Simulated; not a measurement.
SrCd:

```xyz
2
Lattice="4.0030 0.0000 0.0000 0.0000 4.0030 0.0000 0.0000 0.0000 4.0030" Properties=species:S:1:pos:R:3 pbc="T T T"
Cd    0.0000    0.0000    0.0000
Sr    2.0015    2.0015    2.0015
```

Base run:

```yaml
Program: an electronic-structure code
Functional: PBEsol
Potentials_or_basis: all-electron LAPW, scalar-relativistic
Cutoff: 137 eV (chosen from the basis error)
Basis_error_allowed: 0.001 eV/atom
k_mesh: 7 × 7 × 7
Occupations: gaussian, width 0.1 eV
Spin: no spin polarisation
```

Its results: band gap on the k mesh none (metal or under the smearing width); pressure -0.3 GPa.

**Question.** The run is repeated on the same cell with these changes: functional from PBEsol to PBE. What comes out?

**Answer.** Band gap on the k mesh none (metal or under the smearing width); pressure 1.6 GPa.

PBE binds less tightly than PBEsol, so the same cell stands under more pressure.

Wall times with 2 atoms in the input: PBE single point, 4.5 s; PBEsol single point, 4.6 s. They ran on one thread of Arm Neoverse V2. The times give a sense of scale, and aren't a controlled comparison. The hosts were shared with other jobs. The program was a development build.
